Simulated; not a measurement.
**Run record: FePt₃**

System: FePt₃, a measured crystal structure (space group Pm-3m, primitive cell doubled); the cell holds 8 atoms. Source: COD entry 9013737; the sample's temperature and pressure aren't taken into account, and it need not be the stable phase.

Computed with an electronic-structure code, DFT, PBE, PAW, plane waves, scalar-relativistic.

Input:

```yaml
crystal:
  lattice:
    - [-3.864, 0.0, -3.864]
    - [0.0, -3.864, 0.0]
    - [-3.864, 0.0, 3.864]
  atoms:
    - { symbol: Fe, position: [0.0, 0.0, 0.0], spin: 4.0 }
    - { symbol: Fe, position: [0.5, 0.0, 0.5], spin: 4.0 }
    - { symbol: Pt, position: [0.75, 0.5, 0.25] }
    - { symbol: Pt, position: [0.25, 0.5, 0.75] }
    - { symbol: Pt, position: [0.0, 0.0, 0.5] }
    - { symbol: Pt, position: [0.5, 0.0, 0.0] }
    - { symbol: Pt, position: [0.75, 0.5, 0.75] }
    - { symbol: Pt, position: [0.25, 0.5, 0.25] }
magnetization:
  spin_polarized: true
hamiltonian:
  xc: pbe
  pseudopotentials: { kind: paw }
basis:
  ecutwfc: 420
kpoints:
  mp_grid: { grid: [4, 6, 4] }
scf:
  occupations: { method: fermi_dirac, width: 0.1 }
  lower_state_search: "off"
output:
  forces: true
  stress: true
```

Output (shortened):

```
Pseudopotentials: kind: paw
Pseudopotential: Fe, paw, valence charge 16, recommended cutoff 420 eV (normal), Fe.paw
Pseudopotential: Pt, paw, valence charge 18, recommended cutoff 420 eV (normal), Pt.paw
Functional definition: PBE
Crystal: 8 atoms, lattice volume = 115.383 Å³
Basis set: ecut = 420 eV, 2273 PW (Γ), exchange–correlation on 80×54×80 points (8 copies of the dense FFT grid, shifted against one another)
Bands: 89, of which v1, the nominal top of the filled ones, is band 70 counted from 1 (69 counted from 0)
Symmetry: 32 space group operations
Space group: Pm-3m (ITA 221), of the structure as read, at distance tolerance 4.9e-5 Å
Magnetic group: BNS 221.92 (UNI 1594), of the structure as read, at distance tolerance 4.9e-5 Å
k-points: 24 of 96
Non-local potential: Fe, projectors of the file, l = 0: 3, l = 1: 2, l = 2: 3, l = 3: 1
Non-local potential: Pt, projectors of the file, l = 0: 3, l = 1: 2, l = 2: 2, l = 3: 1
Initial density: superposition of atomic densities (chi_scale 0.1, normalization cell)
Starting moments: Σ|m| = 8 μB on 2 of 8 sites
Initial wavefunctions: pseudopotential atomic-orbital guess
Functional: x = pbe(κ = 0.804, μ = 0.2195149727645171), c = pbe(β = 0.06672455060314922)
SCF iter   1: F=—  HF=-84107.565209 eV  |F-HF|=—  |Δ(HF+E_count)|=         —  Δρ=2.18e-1 (↑6.00e-2 ↓2.18e-1)  dr2=9.64e1  dr2_m=1.15e1  M=4.723 μB ∫|m|=4.885 μB  β_m=0.30  ethr=3.10e-3  ⟨swp⟩=5.0  Hψ=13102  notcnv=0  defer=121
preconditioner: auto → Kerker (q_TF=auto, 2.818 Å⁻¹)  [metal: Δε(μ)=0.000 eV  Ē_g=8.969 eV  σ=0.100 eV  W_gap=0.00  n_scr=46 (ndim 8)  ℏωp=30.1 eV  f_vac=0.000  D(μ)=9.39/eV (n_scr^D=112)]
spin=Collinear: Kerker preconditioning applied to the charge; magnetization (m = ρ↑ − ρ↓) channel mixes plain (no charge-response kernel on spin).
SCF iter   2: F=—  HF=-84106.160261 eV  |F-HF|=—  |Δ(HF+E_count)|=    1.40e0  Δρ=1.12e-1 (↑1.12e-1 ↓9.69e-2)  dr2=4.44e1  dr2_m=1.44e-1  M=8.579 μB ∫|m|=8.739 μB  β_m=0.30  ethr=3.10e-3  ⟨swp⟩=3.1  Hψ=9072  notcnv=0  defer=294
SCF iter   3: F=—  HF=-84101.288314 eV  |F-HF|=—  |Δ(HF+E_count)|=    4.87e0  Δρ=3.59e-2 (↑3.59e-2 ↓3.58e-2)  dr2=4.09e0  dr2_m=1.09e-1  M=8.581 μB ∫|m|=8.747 μB  β_m=0.30  ethr=3.10e-3  ⟨swp⟩=2.9  Hψ=8421  notcnv=0  defer=299
SCF iter   4: F=—  HF=-84102.083344 eV  |F-HF|=—  |Δ(HF+E_count)|=   7.95e-1  Δρ=1.40e-1 (↑2.24e-2 ↓1.40e-1)  dr2=3.15e1  dr2_m=4.30e0  M=6.261 μB ∫|m|=6.510 μB  β_m=0.30  ethr=2.92e-3  ⟨swp⟩=2.6  Hψ=8450  notcnv=0  defer=270
SCF iter   5: F=—  HF=-84100.937071 eV  |F-HF|=—  |Δ(HF+E_count)|=    1.15e0  Δρ=3.88e-2 (↑2.61e-2 ↓3.88e-2)  dr2=5.80e0  dr2_m=9.07e-2  M=9.027 μB ∫|m|=9.245 μB  β_m=0.30  ethr=2.92e-3  ⟨swp⟩=2.4  Hψ=7529  notcnv=0  defer=266
SCF iter   6: F=—  HF=-84100.617818 eV  |F-HF|=—  |Δ(HF+E_count)|=   3.19e-1  Δρ=1.48e-2 (↑1.48e-2 ↓8.77e-3)  dr2=1.06e-1  dr2_m=1.29e-1  M=8.543 μB ∫|m|=8.780 μB  β_m=0.30  ethr=2.92e-3  ⟨swp⟩=2.0  Hψ=5209  notcnv=0  defer=269
SCF iter   7: F=—  HF=-84100.636752 eV  |F-HF|=—  |Δ(HF+E_count)|=   1.89e-2  Δρ=1.22e-2 (↑1.04e-2 ↓1.22e-2)  dr2=4.84e-3  dr2_m=1.34e-1  M=8.450 μB ∫|m|=8.702 μB  β_m=0.30  ethr=7.54e-5  ⟨swp⟩=2.0  Hψ=4881  notcnv=0  defer=271
Mixer restart at iter 7: flushing history
spin-set hold released at iteration 7 (the charge has settled, or the pull on large starting moments outlasts its swing): the magnetisation degrees of freedom join the quasi-Newton model from the next iteration; the mixer history was flushed
SCF iter   8: F=—  HF=-84100.664780 eV  |F-HF|=—  |Δ(HF+E_count)|=   2.80e-2  Δρ=1.35e-2 (↑7.54e-3 ↓1.35e-2)  dr2=5.60e-2  dr2_m=1.17e-1  M=8.393 μB ∫|m|=8.658 μB  β_m=0.30  ethr=3.46e-6  ⟨swp⟩=2.2  Hψ=6228  notcnv=0  defer=271
SCF iter   9: F=—  HF=-84100.676981 eV  |F-HF|=—  |Δ(HF+E_count)|=   1.22e-2  Δρ=7.25e-3 (↑7.25e-3 ↓7.18e-3)  dr2=1.20e-3  dr2_m=5.42e-2  M=8.476 μB ∫|m|=8.744 μB  β_m=0.44  ethr=3.46e-6  ⟨swp⟩=2.0  Hψ=5926  notcnv=0  defer=271
SCF iter  10: F=—  HF=-84100.699522 eV  |F-HF|=—  |Δ(HF+E_count)|=   2.25e-2  Δρ=2.75e-3 (↑2.75e-3 ↓2.32e-3)  dr2=8.93e-4  dr2_m=6.38e-3  M=8.502 μB ∫|m|=8.795 μB  β_m=0.73  ethr=8.60e-7  ⟨swp⟩=2.3  Hψ=7549  notcnv=0  defer=271
SCF iter  11: F=—  HF=-84100.702993 eV  |F-HF|=—  |Δ(HF+E_count)|=   3.47e-3  Δρ=1.70e-3 (↑8.89e-4 ↓1.70e-3)  dr2=6.18e-3  dr2_m=4.94e-4  M=8.560 μB ∫|m|=8.867 μB  β_m=0.87  ethr=6.38e-7  ⟨swp⟩=2.0  Hψ=7482  notcnv=0  defer=267
SCF iter  12: F=—  HF=-84100.702872 eV  |F-HF|=—  |Δ(HF+E_count)|=   1.22e-4  Δρ=2.62e-4 (↑1.60e-4 ↓2.62e-4)  dr2=9.60e-5  dr2_m=2.42e-5  M=8.550 μB ∫|m|=8.862 μB  β_m=0.91  ethr=6.38e-7  ⟨swp⟩=2.0  Hψ=5984  notcnv=0  defer=267
SCF iter  13: F=—  HF=-84100.702840 eV  |F-HF|=—  |Δ(HF+E_count)|=   3.20e-5  Δρ=2.94e-4 (↑8.34e-5 ↓2.94e-4)  dr2=1.81e-4  dr2_m=1.29e-5  M=8.548 μB ∫|m|=8.861 μB  β_m=0.91  ethr=6.85e-8  ⟨swp⟩=2.0  Hψ=6816  notcnv=0  defer=267
SCF iter  14: F=—  HF=-84100.702836 eV  |F-HF|=—  |Δ(HF+E_count)|=   3.21e-6  Δρ=1.36e-4 (↑3.65e-5 ↓1.36e-4)  dr2=3.77e-5  dr2_m=2.91e-6  M=8.551 μB ∫|m|=8.865 μB  β_m=0.95  ethr=6.85e-8  ⟨swp⟩=1.0  Hψ=4023  notcnv=0  defer=267
SCF iter  15: F=—  HF=-84100.702835 eV  |F-HF|=—  |Δ(HF+E_count)|=   1.04e-6  Δρ=3.39e-5 (↑6.76e-6 ↓3.39e-5)  dr2=2.30e-6  dr2_m=2.29e-7  M=8.554 μB ∫|m|=8.868 μB  β_m=0.98  ethr=2.70e-8  ⟨swp⟩=1.0  Hψ=4003  notcnv=0  defer=267
SCF iter  16: F=—  HF=-84100.702835 eV  |F-HF|=—  |Δ(HF+E_count)|=   9.94e-9  Δρ=2.57e-5 (↑7.07e-6 ↓2.57e-5)  dr2=1.43e-6  dr2_m=1.01e-7  M=8.554 μB ∫|m|=8.868 μB  β_m=0.81  ethr=1.64e-9  ⟨swp⟩=1.0  Hψ=4003  notcnv=0  defer=267
SCF iter  17: F=-84100.702835 eV  HF=-84100.702835 eV  |F-HF|=1.42e-8  |Δ(HF+E_count)|=   6.61e-8  Δρ=3.01e-6 (↑7.06e-7 ↓3.01e-6)  dr2=1.82e-8  dr2_m=1.74e-9  M=8.554 μB ∫|m|=8.867 μB  ethr=7.14e-11  ⟨swp⟩=2.0  Hψ=11825  notcnv=0
SCF 1 converged in 17 iterations: F = -84100.702835 eV  dr2 = 1.82e-8
  greatest PAW one-centre occupation: 1.003 electrons in one spin orbital (limit 2), on the Fe atom at site 1 (counted from 0), in its partial waves of l = 1
SCF converged after 17 iterations
Magnetization: 8.5540 μB (74.2770 up, 65.7230 down)
Absolute magnetization: 8.8683 μB (∫|ρ↑−ρ↓|, with the PAW one-centre terms)
Spin contamination: 0.2295 ħ² per cell (⟨S²⟩ above its minimum at these occupations)
Per-site moments (μB) at R_I (Å): [(3.2451, 1.1270), (3.2451, 1.1270), (0.3582, 1.1270), (0.3582, 1.1270), (0.3586, 1.1270), (0.3586, 1.1270), (0.3582, 1.1270), (0.3582, 1.1270)]
Free energy (F): -84100.702835 eV
Harris-Foulkes:  -84100.702835 eV  (|F-HF|=1.42e-8)
Internal energy: -84100.437759 eV  (E = F + TS)
E sigma→0 (E₀):  -84100.570297 eV
Entropy (-TS):   -0.265077 eV (-33.135 meV/atom)
Fermi energy:    22.281698 eV
--- Per-component energies (eV) ---
  E_band       = -1245.979977
  E_kinetic    = 4520.682400
  E_local      = -13128.971332  (includes V_loc(G=0)·N_el)
  E_nonlocal   = 1644.215299
  E_hartree    = 5087.734309
  E_xc         = -1807.583424
  E_vxc        = -2122.162988  (∫ρ·V_xc dr)
  E_paw        = -59460.933095  (= ΣΔE_a)
  E_vpaw       = -2335.218553  (= ΣTr[D̂ρ^β])
  E_aug_tail   = 0.002906  (compensation charges beyond the density's cutoff)
  E_ewald      = -20955.584823
  E_smearing   = -0.265077  (= −TS)
  E_closure    = 0.000000  (closes the sum)
  Σ components = -84100.702835   (vs F -84100.702835, Δ=0.00e0)
--- Forces (eV/Å), atoms counted from 1 ---
  atom   1  Fe    -0.00000000     0.00000000    -0.00000000
  atom   2  Fe    -0.00000000     0.00000000    -0.00000000
  atom   3  Pt     0.00000000     0.00000000    -0.00000000
  atom   4  Pt     0.00000000     0.00000000    -0.00000000
  atom   5  Pt    -0.00000000     0.00000000    -0.00000000
  atom   6  Pt    -0.00000000     0.00000000    -0.00000000
  atom   7  Pt     0.00000000     0.00000000     0.00000000
  atom   8  Pt     0.00000000     0.00000000     0.00000000
  max |Σ_I F_I| component: 1.03e-25 eV/Å
--- Stress (GPa, compression-positive) ---
        9.005072       0.000000       0.000000
        0.000000       8.770245       0.000000
        0.000000       0.000000       9.005072
  P = ⅓ Tr σ = 8.9268 GPa (89.268 kbar)
```

Among 12 converged runs of this cell from various starts and settings, this end is 16.9 meV/atom above the lowest found (antiferromagnetic, site moments Fe1 3.25, Fe2 -3.25 μB, total 0.00 μB per cell, no gap on the k-mesh).

The mesh is too coarse to rank close states of a metal with certainty: differences of some tens of meV/atom may change, at times in sign.

The run took 26 s on 2 threads of Arm Neoverse V1 (shared host), peak memory 0.64 GiB.
